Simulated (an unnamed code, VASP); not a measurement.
**CdO (Monteponite): VASP beside the unnamed code**

The input INCAR:

```
PREC     = Accurate       # precision mode
ENCUT    = 520            # plane-wave cutoff, eV
EDIFF    = 1E-6           # SCF threshold, eV
ISMEAR   = 0              # smearing method
SIGMA    = 0.023          # smearing width, eV
LREAL    = F              # projectors in reciprocal space
LASPH    = T              # aspherical terms in the spheres
NELM     = 80             # most SCF steps
ALGO     = Normal         # electronic algorithm
ISIF     = 2              # what is computed and relaxed
LWAVE    = F              # write WAVECAR
LCHARG   = F              # write CHGCAR
GGA      = PE             # functional
NBANDS   = 16             # bands
```

Contents of KPOINTS:

```
Automatic mesh
0
Gamma
  10 10 10
```

File POSCAR:

```
CdO
1.0
    0.0000000000      2.3495000000      2.3495000000
    2.3495000000      0.0000000000      2.3495000000
    2.3495000000      2.3495000000      0.0000000000
Cd O
1 1
Direct
    0.0000000000      0.0000000000      0.0000000000
    0.5000000000      0.5000000000      0.5000000000
```

input.yaml

```yaml
crystal:
  lattice:
    - [0.0, 2.3495, 2.3495]
    - [2.3495, 0.0, 2.3495]
    - [2.3495, 2.3495, 0.0]
  atoms:
    - { symbol: Cd, position: [0.0, 0.0, 0.0] }
    - { symbol: O, position: [0.5, 0.5, 0.5] }
hamiltonian:
  xc: pbe
  pseudopotentials: { kind: paw }
kpoints:
  mp_grid: { grid: [10, 10, 10] }
scf:
  occupations: { method: gaussian, width: 0.023 }
output:
  forces: true
  stress: true
  eigenvalues: true
```

Alike in both runs: task single point; functional PBE; k mesh 10 × 10 × 10; occupations gaussian, width 0.023 eV; no spin polarisation.

```csv
,VASP,unnamed code
version,VASP 6.6.1,unnamed code
potentials or method,"VASP PAW PBE potentials, release 64 (Cd, O)",unnamed-code PAW
plane-wave cutoff (eV),520,420
valence electrons in the cell,18,26
```

VASP gave:

| Item | Value |
| --- | --- |
| gap on the k mesh at the Fermi level (eV) | none |
| pressure (GPa) | 7.6 |

Question: Estimate the unnamed code's values.

Answer: gap on the k mesh at the Fermi level (eV): none; pressure (GPa): 6.1.

A gap of «none» marks a metal or a gap that the smearing closes. The two sets of potentials don't hold the same shells in valence.

Caveats: this crystal is a semiconductor, whose small gap the functional closes, so the metal is an error of the method; the pressure holds a Pulay correction of +0.5 GPa for the finite cutoff (unnamed code).

Time and hardware:

|  | VASP | unnamed code |
| --- | --- | --- |
| wall time | not given | 0.76 s |
| run on | 1 core | 2 threads |
| processor | Intel Xeon 6975P-C (Granite Rapids) | Arm Neoverse V1 |
| launch command | `mpirun -np 1 vasp_std > vasp.out` | `dft run input.yaml --threads 2 --pin off --max-ram 5632MiB --backend cpu --events-out ev --progress --plain --runs-dir out` |

Each time is that of a single run on a host shared with other jobs, which can slow it. A run may also have computed things that aren't shown. The unnamed code was a development build. These times show the scale of the cost.
